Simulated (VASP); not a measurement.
Runs of VASP 6.6.1 on SiRu. It takes space group Pm-3m (No. 221, cubic). The conventional cell has a = 2.916 Å, b = 2.916 Å, c = 2.916 Å, α = 90.00°, β = 90.00°, γ = 90.00°. Si (site symmetry m-3m) is surrounded by 8 Ru at 2.53 Å. Around Ru (site symmetry m-3m) lie 8 Si at 2.53 Å. The cell comes from a database or a generator and needn't be the stable form of this composition.

```tsv
task	cell	k mesh	cutoff (eV)	smearing	gap on the mesh (eV)	pressure (GPa)	relaxed volume (Å³/atom)
single point	Pm-3m, 12.4 Å³/atom	6 × 6 × 6	520	gaussian 0.1 eV	none	-1.0	-
relaxation of cell and atoms	relaxed	14 × 14 × 14	600	gaussian 0.1 eV	none	0.0	12.32
single point	Pm-3m, 12.31 Å³/atom	14 × 14 × 14	520	gaussian 0.1 eV	none	0.2	-
single point	cell and atoms relaxed tightly for response	16 × 16 × 16	520	fermi-dirac 0.15 eV	none	0.2	-
relaxation of cell and atoms	relaxed from: cell and atoms relaxed tightly for response	16 × 16 × 16	600	fermi-dirac 0.15 eV	none	0.0	(a)
```

Alike in all rows: level PBEsol; potentials or basis VASP PAW PBE potentials, release 64 (Si, Ru_pv); no spin polarisation.

Question: Estimate the missing entries.

Answer: (a) 12.33.

Caveats: the PAW data sets were made with another functional, which shifts forces and pressure a little.

A k mesh can miss the band edges, and the runs leave out spin-orbit coupling on Ru.

A gap of «none» marks a metal or a gap under the smearing width.

Wall times with 2 atoms in the input: PBEsol single point (3 runs), 3.5 to 16 s each; PBEsol cell relaxation (2 runs), 26 to 36 s each. They ran on one MPI rank of Intel Xeon 6975P-C (Granite Rapids). Launch command: `mpirun -np 1 vasp_std > vasp.out`. The times give a sense of scale, and aren't a controlled comparison. The hosts were shared, so the times are rough.
